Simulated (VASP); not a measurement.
# Si2N2O (Sinoite) (Cmc2_1) in VASP: further runs

The runs below take Si2N2O (Sinoite) through single point, with PBEsol.

Program: VASP 6.6.1. These are calculated values, not measurements. Logs are shortened: lines on timing, memory, paths and dates and some standing lists are left out, and cuts for length are marked.

## (1) The undisturbed crystal

The structure is orthorhombic, space group Cmc2_1 (No. 36). Conventional cell: a = 8.869 Å, b = 5.493 Å, c = 4.849 Å, α = 90.00°, β = 90.00°, γ = 90.00°. Around Si (site symmetry 1) lie 1 O at 1.65 Å and 3 N at 1.67 to 1.76 Å. Around O (site symmetry m) lie 2 Si at 1.65 Å. N (site symmetry 1) has 3 Si at 1.67 to 1.76 Å as nearest neighbours.

## (2) Single point, PBEsol

INCAR reads:

```
PREC = Accurate
ENCUT = 450
EDIFF = 1E-7
ISMEAR = 0
SIGMA = 0.05
LREAL = False
LASPH = True
NELM = 100
ALGO = Normal
ISIF = 2
LWAVE = False
LCHARG = False
GGA = PS
ADDGRID = False
```

KPOINTS reads:

```
Automatic mesh
0
Gamma
  3 3 3
```

POSCAR reads:

```
Si2N2O
1.0
    4.4345000000     -2.7465000000      0.0000000000
    4.4345000000      2.7465000000      0.0000000000
    0.0000000000      0.0000000000      4.8490000000
Si O N
4 2 4
Direct
    0.0327150000      0.3132170000      0.2437050000
    0.9546230000      0.6717950000      0.7300690000
    0.6838960000      0.9511570000      0.2380280000
    0.3355470000      0.0096600000      0.7458680000
    0.7771300000      0.2224410000      0.2793410000
    0.2073350000      0.7847830000      0.7801690000
    0.1029240000      0.3148440000      0.9005620000
    0.9145430000      0.6550820000      0.3864080000
    0.6521980000      0.9094290000      0.8792720000
    0.3567230000      0.0732840000      0.3779720000
```

Potentials or basis: VASP PAW PBE potentials, release 64 (Si, O, N).

On the command line:

```bash
> cat potpaw_PBE.64/Si/POTCAR potpaw_PBE.64/O/POTCAR potpaw_PBE.64/N/POTCAR > POTCAR
> mpirun -np 1 vasp_std > vasp.out
```

OUTCAR:

```text
PREC = Accurate
   ENCUT = 450
   EDIFF = 1E-7
   ISMEAR = 0
   LREAL = False
   LASPH = True
   NELM = 100
   ISIF = 2
   GGA = PS

 Found     14 irreducible k-points:

 Following reciprocal coordinates:
            Coordinates               Weight
  0.000000  0.000000  0.000000      1.000000
  0.333333 -0.000000  0.000000      2.000000
  0.000000 -0.333333  0.000000      2.000000
  0.333333  0.333333  0.000000      2.000000
 -0.333333  0.333333  0.000000      2.000000
  0.000000  0.000000  0.333333      2.000000
   k-points           NKPTS =     14   k-points in BZ     NKDIM =     14   number of bands    NBANDS=     30
   number of dos      NEDOS =    301   number of ions     NIONS =     10
   total plane-waves  NPLWV =  46656
   dimension x,y,z NGX =    36 NGY =   36 NGZ =   36
   dimension x,y,z NGXF=    72 NGYF=   72 NGZF=   72
   ions per type =               4   2   4
   NGX,Y,Z   is equivalent  to a cutoff of  11.47, 11.47, 12.34 a.u.
   NGXF,Y,Z  is equivalent  to a cutoff of  22.95, 22.95, 24.68 a.u.
 SYSTEM =  unknown system
   PREC   = accura    normal or accurate (medium, high low for compatibility)
   ISTART =      0    job   : 0-new  1-cont  2-samecut
   ICHARG =      2    charge: 1-file 2-atom 10-const
   ISPIN  =      1    spin polarized calculation?
   LNONCOLLINEAR =      F non collinear calculations
   LSORBIT =      F    spin-orbit coupling
   LASPH  =      T    aspherical Exc in radial PAW
   ENCUT  =  450.0 eV  33.07 Ry    5.75 a.u.   9.02  9.02  8.39*2*pi/ulx,y,z
   NELM   =    100;   NELMIN=  2; NELMDL= -5     # of ELM steps
   EDIFF  = 0.1E-06   stopping-criterion for ELM
   LREAL  =      F    real-space projection
   EDIFFG = 0.1E-05   stopping-criterion for IOM
   NSW    =      0    number of steps for IOM
   IBRION =     -1    ionic relax: 0-MD 1-quasi-New 2-CG
   NFREE  =      0    steps in history (QN), initial steepest desc. (CG)
   ISIF   =      2    stress and relaxation
   ISYM   =      2    0-nonsym 1-usesym 2-fastsym
   POTIM  = 0.5000    time-step for ionic-motion
   TEBEG  =    0.0;   TEEND  =   0.0 temperature during run
   PSTRESS=    0.0 pullay stress
   NELECT =      48.0000    total number of electrons
   NUPDOWN=      -1.0000    fix difference up-down
   EMIN   =  10.00;   EMAX   =-10.00  energy-range for DOS
   EFERMI =   0.00;   METHOD = LEGACY
   ISMEAR =     0;   SIGMA  =   0.05  broadening in eV -4-tet -1-fermi 0-gaus
   EFERMI_NEDOS =   21; number of points for ismear=-14 and -15
   IALGO  =     38    algorithm
   IMIX   =      4    mixing-type and parameters
     AMIX     =   0.40;   BMIX     =  1.00
     AMIX_MAG =   1.60;   BMIX_MAG =  1.00
  volume/ion in A,a.u.               =      11.81        79.71
  Fermi-wavevector in a.u.,A,eV,Ry     =   1.212606  2.291493 20.006192  1.470414
  Thomas-Fermi vector in A             =   2.348085
   LORBIT       =      0    0 simple, 1 ext, 2 COOP (PROOUT), +10 PAW based schemes
   GGA     = PS    functional components
   LHFCALC =     F    Hartree Fock is set to
   AEXX    =    0.0000 exact exchange contribution
   IVDW    =     0    specifies the selected vdW correction
   LEPSILON=     F    determine dielectric tensor
   LRPA    =     F    only Hartree local field effects (RPA)
 non-spin polarized calculation
 Gauss-broadening in eV      SIGMA  =   0.05
  energy-cutoff  :      450.00
  volume of cell :      118.12
 maximum number of plane-waves:      2581
   NGX = 19   NGY = 19   NGZ = 17

 number of electron      47.9999999 magnetization

 Free energy of the ion-electron system (eV)
  ---------------------------------------------------
  ext. energy  EPLUGINS =         0.00000000
  ---------------------------------------------------
  free energy    TOTEN  =       -84.13862830 eV

  energy without entropy =      -84.13862830  energy(sigma->0) =      -84.13862830

 E-fermi :   4.2662     XC(G=0): -10.0189

 val. band max:        3.9651337104   @ k =   0.0000   0.0000   0.3333
 cond. band min:       8.9316770134   @ k =   0.0000   0.0000   0.0000
 fundamental gap:      4.9665433031
 Fermi energy:         4.2662295739

 k-point     1 :       0.0000    0.0000    0.0000
  band No.  band energies     occupation
      1     -15.1365      2.00000
      2     -14.5240      2.00000
      3     -12.3813      2.00000
      4     -10.9174      2.00000
      5     -10.5227      2.00000
      6      -9.9082      2.00000
      7      -4.9932      2.00000
      8      -4.8530      2.00000
      9      -4.3803      2.00000
     10      -2.3435      2.00000
     11      -1.6993      2.00000
     12      -1.5728      2.00000
     13      -1.1581      2.00000
     14      -0.6076      2.00000
     15      -0.0137      2.00000
     16       0.7291      2.00000
     17       1.2610      2.00000
     18       1.7351      2.00000
     19       1.9703      2.00000
     20       2.2308      2.00000
     21       2.4369      2.00000
     22       2.6460      2.00000
     23       3.3072      2.00000
     24       3.9422      2.00000
     25       8.9317      0.00000
     26      10.0699      0.00000
     27      10.4630      0.00000
     28      11.3499      0.00000
     29      11.8035      0.00000
     30      12.1808      0.00000

 k-point     2 :       0.3333   -0.0000    0.0000
  band No.  band energies     occupation
      1     -14.9642      2.00000
      2     -14.5514      2.00000
      3     -12.4646      2.00000
      4     -11.5364      2.00000
      5     -10.4416      2.00000
      6      -9.6777      2.00000
      7      -4.9535      2.00000
      8      -4.2516      2.00000
      9      -3.5814      2.00000
     10      -2.6722      2.00000
     11      -2.1132      2.00000
     12      -1.6256      2.00000
     13      -1.0629      2.00000
     14      -0.3203      2.00000
     15       0.0208      2.00000
     16       0.6018      2.00000
     17       1.0674      2.00000
     18       1.2749      2.00000
     19       1.7065      2.00000
     20       1.8177      2.00000
     21       2.2724      2.00000
     22       2.7194      2.00000
     23       3.1962      2.00000
     24       3.8504      2.00000
     25       9.9087      0.00000
     26      10.4064      0.00000
     27      10.5722      0.00000
     28      11.3530      0.00000
     29      11.7713      0.00000
     30      12.1900      0.00000

 k-point     3 :       0.0000   -0.3333    0.0000
  band No.  band energies     occupation
      1     -14.9765      2.00000
      2     -14.5505      2.00000
      3     -12.4058      2.00000
      4     -11.5831      2.00000
      5     -10.4260      2.00000
      6      -9.6878      2.00000
      7      -4.9597      2.00000
      8      -4.4464      2.00000
      9      -3.4163      2.00000
     10      -2.6751      2.00000
     11      -2.0802      2.00000
     12      -1.5073      2.00000
     13      -1.1523      2.00000
     14      -0.3305      2.00000
     15       0.0888      2.00000
     16       0.4998      2.00000
     17       1.1337      2.00000
     18       1.2456      2.00000
     19       1.6500      2.00000
     20       1.9112      2.00000
     21       2.3212      2.00000
     22       2.6151      2.00000
     23       3.3334      2.00000
     24       3.6808      2.00000
     25      10.0424      0.00000
     26      10.3657      0.00000
     27      10.7338      0.00000
     28      11.4352      0.00000
     29      11.7705      0.00000
     30      12.0285      0.00000

 k-point     4 :       0.3333    0.3333    0.0000
  band No.  band energies     occupation
      1     -14.8697      2.00000
      2     -14.5339      2.00000
      3     -12.9592      2.00000
      4     -10.8993      2.00000
      5     -10.5031      2.00000
      6      -9.8791      2.00000
      7      -5.0894      2.00000
      8      -3.8902      2.00000
      9      -3.7238      2.00000
     10      -2.5598      2.00000
     11      -2.1552      2.00000
     12      -1.6332      2.00000
     13      -1.1166      2.00000
     14      -0.9935      2.00000
     15       0.5322      2.00000
     16       0.7252      2.00000
     17       1.0847      2.00000
     18       1.1814      2.00000
     19       1.5579      2.00000
     20       1.9093      2.00000
     21       2.2356      2.00000
     22       2.8219      2.00000
     23       3.5397      2.00000
     24       3.7283      2.00000
     25       9.8045      0.00000
     26      10.2325      0.00000
     27      10.7512      0.00000
     28      11.2409      0.00000
     29      11.5525      0.00000
     30      12.0376      0.00000

 k-point     5 :      -0.3333    0.3333    0.0000
  band No.  band energies     occupation
      1     -14.8218      2.00000
      2     -14.5476      2.00000
      3     -12.8477      2.00000
      4     -11.3870      2.00000
      5     -10.4505      2.00000
      6      -9.7086      2.00000
      7      -5.0007      2.00000
      8      -3.4416      2.00000
      9      -3.0813      2.00000
     10      -2.8466      2.00000
     11      -2.5797      2.00000
     12      -2.0630      2.00000
     13      -0.7877      2.00000
     14      -0.6373      2.00000
     15       0.2507      2.00000
     16       0.5671      2.00000
     17       0.8910      2.00000
     18       1.2829      2.00000
     19       1.5031      2.00000
     20       2.0177      2.00000
     21       2.1034      2.00000
     22       2.6346      2.00000
     23       3.2495      2.00000
     24       3.6239      2.00000
     25      10.1388      0.00000
     26      10.7143      0.00000
     27      11.0848      0.00000
     28      11.2276      0.00000
     29      11.9476      0.00000
     30      12.2210      0.00000

 k-point     6 :       0.0000    0.0000    0.3333
  band No.  band energies     occupation
      1     -14.9607      2.00000
      2     -14.6499      2.00000
      3     -12.1132      2.00000
      4     -11.3483      2.00000
      5     -10.4058      2.00000
      6     -10.1244      2.00000
      7      -5.4786      2.00000
      8      -5.4005      2.00000
      9      -2.9125      2.00000
     10      -2.2656      2.00000
     11      -1.7729      2.00000
     12      -1.4747      2.00000
     13      -0.7022      2.00000
     14      -0.2234      2.00000
     15      -0.0301      2.00000
     16       0.5300      2.00000
     17       1.1972      2.00000
     18       1.3989      2.00000
     19       1.8484      2.00000
     20       2.1079      2.00000
     21       2.2055      2.00000
     22       2.5799      2.00000
     23       3.5606      2.00000
     24       3.9651      2.00000
     25       9.7986      0.00000
     26      10.1080      0.00000
     27      10.1642      0.00000
     28      10.3901      0.00000
     29      11.0384      0.00000
     30      11.2668      0.00000

 [... further k-points ...]

------------------------ aborting loop because EDIFF is reached ----------------------------------------

  FORCE on cell =-STRESS in cart. coord.  units (eV):
  Direction    XX          YY          ZZ          XY          YZ          ZX
  --------------------------------------------------------------------------------------
  -------------------------------------------------------------------------------------
  Total       -0.1610861      6.1402413      2.0095639     -3.9014943      0.2861524      0.7521423
  in kB       -2.1850548     83.2893700     27.2587513    -52.9218621      3.8815169     10.2024421
  external PRESSURE =      36.1210222 kB  Pullay stress =       0.0000000 kB

 VOLUME and BASIS-vectors are now :
 -----------------------------------------------------------------------------
  energy-cutoff  :      450.00
  volume of cell :      118.12
      direct lattice vectors                 reciprocal lattice vectors
     4.434500000 -2.746500000  0.000000000     0.112752283 -0.182049882  0.000000000
     4.434500000  2.746500000  0.000000000     0.112752283  0.182049882  0.000000000
     0.000000000  0.000000000  4.849000000     0.000000000  0.000000000  0.206228088

 POSITION                                       TOTAL-FORCE (eV/Angst)
 -----------------------------------------------------------------------------------
      1.53404      0.77040      1.18173         0.288216     -0.483846     -0.680863
      7.21235     -0.77679      3.54010         1.387742     -3.447128      1.531901
      7.25064      0.73403      1.15420         2.246705      2.736235     -1.739576
      1.53082     -0.89505      3.61671        -0.870841      1.997972     -2.841775
      4.43260     -1.52345      1.35452        -1.697869     -0.595690      0.408077
      4.39955      1.58596      3.78304        -2.133319     -0.269909      0.148895
      1.85259      0.58204      4.36683         1.766546      3.135666     -1.589475
      6.96050     -0.71261      1.87369        -0.995664     -2.039893      0.060980
      6.92503      0.70648      4.26359         1.146076     -2.006496      2.235201
      1.90687     -0.77847      1.83279        -1.137593      0.973089      2.466637
 -----------------------------------------------------------------------------------
    total drift:                                0.000222      0.000006     -0.000273

  FREE ENERGIE OF THE ION-ELECTRON SYSTEM (eV)
  ---------------------------------------------------
  free  energy   TOTEN  =       -84.1386282955 eV

  energy  without entropy=      -84.1386282955  energy(sigma->0) =      -84.13862830
```

It took 20 s on 1 thread of Intel Xeon 6975P-C (Granite Rapids), shared host; peak memory 0.2 GiB.

These settings aren't checked as converged: the numbers below hold their error.

Results:

```yaml
Free_energy: -84.1386 eV
Largest_force: 4.019 eV/Å
Band_gap_on_the_k_mesh: 4.97 eV, indirect (least direct gap 4.99 eV)
```

Caveat: the k mesh is coarse (spacing up to 0.45 Å⁻¹), so the values aren't converged; the cutoff is under 1.25 times the usual one of these potentials, so pressure, stress and relaxed cells hold a basis-set (Pulay) error; the PAW data sets were made with another functional, which shifts forces and pressure a little; an odd mesh through Γ misses points on the zone boundary, where band edges often lie.

[end of part 1 of 3]
